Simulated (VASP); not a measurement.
# GaAs (P6_3mc) in VASP: Born charges and dielectric tensor with LDA

Aim: the Born charges and dielectric tensor of GaAs with LDA.

Program: VASP 6.6.1. These are calculated values, not measurements. Logs are shortened: lines on timing, memory, paths and dates and some standing lists are left out, and cuts for length are marked.

### Step 1. The structure

Symmetry: P6_3mc, No. 186, hexagonal system. Conventional cell: a = 3.954 Å, b = 3.954 Å, c = 6.520 Å, α = 90.00°, β = 90.00°, γ = 120.00°. Ga (site symmetry 3m) is surrounded by 4 As at 2.43 to 2.44 Å. As (site symmetry 3m) has 4 Ga at 2.43 to 2.44 Å as nearest neighbours.

Measurements of this composition are mostly on another form, of space group No. 216.

### Step 2. Born charges and dielectric tensor, LDA

File INCAR:

```
PREC     = Accurate       # precision mode
ENCUT    = 600            # plane-wave cutoff, eV
EDIFF    = 1E-8           # SCF threshold, eV
ISMEAR   = 0              # smearing method
SIGMA    = 0.02           # smearing width, eV
LREAL    = False          # projectors in reciprocal space
LASPH    = True           # aspherical terms in the spheres
NELM     = 80             # most SCF steps
ALGO     = Fast           # electronic algorithm
ISIF     = 2              # what is computed and relaxed
LWAVE    = False          # write WAVECAR
LCHARG   = False          # write CHGCAR
LEPSILON = True           # dielectric tensor by DFPT
IBRION   = 8              # ionic algorithm
NSW      = 1              # ionic steps
```

File KPOINTS:

```
Automatic mesh
0
Gamma
  6 6 2
```

File POSCAR:

```
GaAs
1.0
    3.9535700000      0.0000000000      0.0000000000
   -1.9767800000      3.4238900000      0.0000000000
    0.0000000000      0.0000000000      6.5200700000
Ga As
2 2
Direct
    0.3333300000      0.6666700000      0.0000500000
    0.6666700000      0.3333300000      0.5000500000
    0.3333300000      0.6666700000      0.3739500000
    0.6666700000      0.3333300000      0.8739500000
```

Potentials or basis: VASP PAW LDA potentials, release 64 (Ga_d, As).

Run with:

```console
> cat potpaw_LDA.64/Ga_d/POTCAR potpaw_LDA.64/As/POTCAR > POTCAR
> mpirun -np 1 vasp_std > vasp.out
```

OUTCAR:

```text
PREC = Accurate
   ENCUT = 600
   EDIFF = 1E-8
   ISMEAR = 0
   LREAL = False
   LASPH = True
   NELM = 80
   ISIF = 2
   LEPSILON = True
   IBRION = 8
   NSW = 1

 ion  position               nearest neighbor table
   1  0.333  0.667  0.000-   4 2.43   4 2.43   4 2.43   3 2.44
   2  0.667  0.333  0.500-   3 2.43   3 2.43   3 2.43   4 2.44
   3  0.333  0.667  0.374-   2 2.43   2 2.43   2 2.43   1 2.44
   4  0.667  0.333  0.874-   1 2.43   1 2.43   1 2.43   2 2.44

  LATTYP: Found a hexagonal cell.
 ALAT       =     3.9535700000
 C/A-ratio  =     1.6491601262

  Lattice vectors:

 A1 = (   3.9535700000,   0.0000000000,   0.0000000000)
 A2 = (  -1.9767800000,   3.4238900000,   0.0000000000)
 A3 = (   0.0000000000,   0.0000000000,   6.5200700000)

Analysis of symmetry for initial positions (statically):
=====================================================================
 Subroutine PRICEL returns:
 Original cell was already a primitive cell.

 Routine SETGRP: Setting up the symmetry group for a
 hexagonal supercell.

 Subroutine GETGRP returns: Found  4 space group operations
 (whereof  2 operations were pure point group operations)
 out of a pool of 24 trial point group operations.

The static configuration has the point symmetry C_1h.
 The point group associated with its full space group is C_2v.

Analysis of symmetry for dynamics (positions and initial velocities):
=====================================================================
 Subroutine PRICEL returns:
 Original cell was already a primitive cell.

 Routine SETGRP: Setting up the symmetry group for a
 hexagonal supercell.

 Subroutine GETGRP returns: Found  4 space group operations
 (whereof  2 operations were pure point group operations)
 out of a pool of 24 trial point group operations.

[... 875 lines left out ...]
 ion    1
    1     2.08467    -0.00002    -0.00002
    2    -0.00002     2.08464     0.00001
    3    -0.00006     0.00003     2.45409
 ion    2
    1     2.08467    -0.00002     0.00002
    2    -0.00002     2.08464    -0.00001
    3     0.00006    -0.00003     2.45409
 ion    3
    1    -2.08467     0.00002     0.00004
    2     0.00002    -2.08464    -0.00003
    3    -0.00003     0.00001    -2.45409
 ion    4
    1    -2.08467     0.00002    -0.00004
    2     0.00002    -2.08464     0.00003
    3     0.00003    -0.00001    -2.45409

 INTERNAL STRAIN TENSOR FOR ION    4 for displacements in x,y,z  (eV/Angst):
          X           Y           Z          XY          YZ          ZX
  --------------------------------------------------------------------------------
  x     0.01408    -0.01221     0.00036     6.53055     0.06747     5.21193
  y     6.81906    -6.82013    -0.00021    -0.46128     4.87591    -0.03077
  z     4.66423     4.58993    -8.47171    -0.06433     0.08418     0.13709

 SECOND DERIVATIVES (NOT SYMMETRIZED)
 ------------------------------------
               1X          1Y          1Z          2X          2Y          2Z          3X          3Y          3Z          4X          4Y          4Z
  1X    -9.337921    0.000002   -0.003254   -0.428608   -0.000066    0.002412    0.651484   -0.004257   -0.000229    9.115045    0.004322    0.001071
  1Y     0.000002   -9.337892    0.001879   -0.000066   -0.428683   -0.001393   -0.004257    0.646567    0.000132    0.004322    9.120009   -0.000618
  1Z    -0.000753    0.000435  -11.288189    0.007170   -0.004140    1.661113    0.000699   -0.000403    5.958470   -0.007116    0.004108    3.668607
  2X    -0.428608   -0.000066   -0.002412   -9.337921    0.000002    0.003254    9.115045    0.004322   -0.001071    0.651484   -0.004257    0.000229
  2Y    -0.000066   -0.428683    0.001393    0.000002   -9.337892   -0.001879    0.004322    9.120009    0.000618   -0.004257    0.646567   -0.000132
  2Z    -0.007170    0.004140    1.661113    0.000753   -0.000435  -11.288189    0.007116   -0.004108    3.668607   -0.000699    0.000403    5.958470
  3X     0.656304   -0.001235    0.002371    9.117341    0.000746   -0.003032   -9.634694   -0.004617    0.001320   -0.138951    0.005106   -0.000658
  3Y    -0.001235    0.654876   -0.001369    0.000746    9.118176    0.001751   -0.004617   -9.639998   -0.000762    0.005106   -0.133054    0.000380
  3Z     0.002307   -0.001332    5.858480    0.005026   -0.002902    3.747194   -0.001438    0.000830  -11.735614   -0.005895    0.003403    2.129940
  4X     9.117341    0.000746    0.003032    0.656304   -0.001235   -0.002371   -0.138951    0.005106    0.000658   -9.634694   -0.004617   -0.001320
  4Y     0.000746    9.118176   -0.001751   -0.001235    0.654876    0.001369    0.005106   -0.133054   -0.000380   -0.004617   -9.639998    0.000762
  4Z    -0.005026    0.002902    3.747194   -0.002307    0.001332    5.858480    0.005895   -0.003403    2.129940    0.001438   -0.000830  -11.735614

 Eigenvectors and eigenvalues of the dynamical matrix
 ----------------------------------------------------

   1 f  =    8.131274 THz    51.090301 2PiTHz  271.230104 cm-1    33.628232 meV
             X         Y         Z           dx          dy          dz
     -0.000016  2.282605  0.000326     0.446931   -0.243194    0.000119
      1.976806  1.141285  3.260361     0.446931   -0.243194   -0.000119
     -0.000016  2.282605  2.438180    -0.431309    0.234695   -0.000566
      1.976806  1.141285  5.698215    -0.431309    0.234695    0.000566
[... 71 lines left out ...]
  12 f/i=    0.014850 THz     0.093308 2PiTHz    0.495356 cm-1     0.061416 meV
             X         Y         Z           dx          dy          dz
     -0.000016  2.282605  0.000326     0.003868   -0.002233   -0.490630
      1.976806  1.141285  3.260361    -0.003868    0.002233   -0.490630
     -0.000016  2.282605  2.438180    -0.003903    0.002253   -0.509158
      1.976806  1.141285  5.698215     0.003903   -0.002253   -0.509158

--------------------------------------------------------------------------------------------------------

 MACROSCOPIC STATIC DIELECTRIC TENSOR IONIC CONTRIBUTION
 ------------------------------------------------------
           1.823947    -0.000001     0.000000
          -0.000001     1.823940     0.000000
           0.000000     0.000000     2.568044
 ------------------------------------------------------

 ELASTIC MODULI CONTR FROM IONIC RELAXATION (kBar)
 Direction    XX          YY          ZZ          XY          YZ          ZX
 --------------------------------------------------------------------------------
 XX        -259.6446     97.1871    148.8580     12.1523      0.0000      0.0000
 YY          97.1871   -259.4225    148.5920    -11.9613     -0.0000     -0.0000
 ZZ         148.8580    148.5920   -272.4928     -0.2300      0.0000      0.0000
 XY          12.1523    -11.9613     -0.2300   -164.6051      0.0000     -0.0000
 YZ           0.0000     -0.0000      0.0000     -0.0000    -87.6374     -0.7021
 ZX           0.0000     -0.0000      0.0000      0.0000     -0.7021    -98.5885
 --------------------------------------------------------------------------------

 PIEZOELECTRIC TENSOR IONIC CONTR  for field in x, y, z        (C/m^2)
          XX          YY          ZZ          XY          YZ          ZX
  --------------------------------------------------------------------------------
  x     0.00000    -0.00000     0.00000     0.00000    -0.00480    -0.39891
  y     0.00000    -0.00000     0.00000     0.00000    -0.37605     0.00220
  z    -0.42996    -0.42927     0.78714     0.00059    -0.00000    -0.00000
```

OSZICAR:

```text
N       E                     dE             d eps       ncg     rms          rms(c)
DAV:   1     0.256107157349E+03    0.25611E+03   -0.19177E+04  1144   0.255E+03
DAV:   2     0.113807487068E+02   -0.24473E+03   -0.23949E+03  1216   0.519E+02
DAV:   3    -0.186804543958E+02   -0.30061E+02   -0.29431E+02  1372   0.137E+02
DAV:   4    -0.196850043162E+02   -0.10045E+01   -0.10030E+01  1392   0.261E+01
[... 12 lines left out ...]
RMM:  12    -0.561746335390E-01    0.10679E-06   -0.85248E-07  2287   0.795E-05    0.144E-06
RMM:  13    -0.561746421467E-01   -0.86077E-08   -0.80491E-07  2289   0.561E-05    0.696E-07
RMM:  14    -0.561746484648E-01   -0.63181E-08   -0.85810E-07  2267   0.483E-05    0.269E-07
RMM:  15    -0.561746429915E-01    0.54733E-08   -0.85889E-07  2190   0.451E-05    0.120E-07
RMM:  16    -0.561746381367E-01    0.48548E-08   -0.71809E-07  2024   0.444E-05    0.438E-08
 Linear response finished
```

Wall time 12 min (1 thread of Intel Xeon 6975P-C (Granite Rapids), shared host); peak memory 0.5 GiB.

Results:

- Band gap on the k mesh: 0.51 eV, direct
- Electronic dielectric tensor (diagonal): 63.18, 63.16, 35.82
- Born charges (mean of the diagonal): Ga +2.21; As -2.21 e
- Highest phonon frequency at Γ, LO-TO splitting left out: 271 cm⁻¹

Levels at points of the mesh, in eV from the valence-band top:
| k point | band 15 | band 16 | band 17 | band 18 | band 19 | band 20 | band 21 | band 22 |
| --- | --- | --- | --- | --- | --- | --- | --- | --- |
| (0.00, 0.00, 0.00) | -1.30 | -0.20 | 0.00 | 0.00 | 0.51 | 0.64 | 3.41 | 3.41 |
| (0.50, 0.00, 0.00) | -4.30 | -2.84 | -2.56 | -1.28 | 1.17 | 2.26 | 3.69 | 4.50 |
| (0.50, 0.50, 0.00) | -4.30 | -2.84 | -2.56 | -1.28 | 1.17 | 2.26 | 3.69 | 4.50 |
| (0.00, 0.00, 0.50) | -0.75 | -0.75 | -0.75 | -0.75 | 1.39 | 1.39 | 4.25 | 4.25 |
| (0.50, 0.00, 0.50) | -2.31 | -2.31 | -2.19 | -2.19 | 1.17 | 1.17 | 2.81 | 2.81 |
| (0.50, 0.50, 0.50) | -2.31 | -2.31 | -2.19 | -2.19 | 1.17 | 1.17 | 2.81 | 2.81 |

Phonon frequencies in cm⁻¹ (negative: imaginary):
| q point | frequencies |
| --- | --- |
| (0.000, 0.000, 0.000) | 0 0 0 53 53 205 242 258 258 269 271 271 |

Electronic dielectric tensor:
```
63.18 -0.01  0.00
-0.01 63.16  0.00
 0.00  0.00 35.82
```

Born effective charge tensors (e):
atom 1, Ga
```
2.08 0.00 0.00
0.00 2.08 0.00
0.00 0.00 2.45
```
atom 2, Ga
```
2.08 0.00 0.00
0.00 2.08 0.00
0.00 0.00 2.45
```
atom 3, As
```
-2.08  0.00  0.00
 0.00 -2.08  0.00
 0.00  0.00 -2.45
```
atom 4, As
```
-2.08  0.00  0.00
 0.00 -2.08  0.00
 0.00  0.00 -2.45
```

Caveat: the k mesh is coarse (spacing up to 0.48 Å⁻¹), so the values aren't converged; the gap is small at this level, which inflates the dielectric constant.
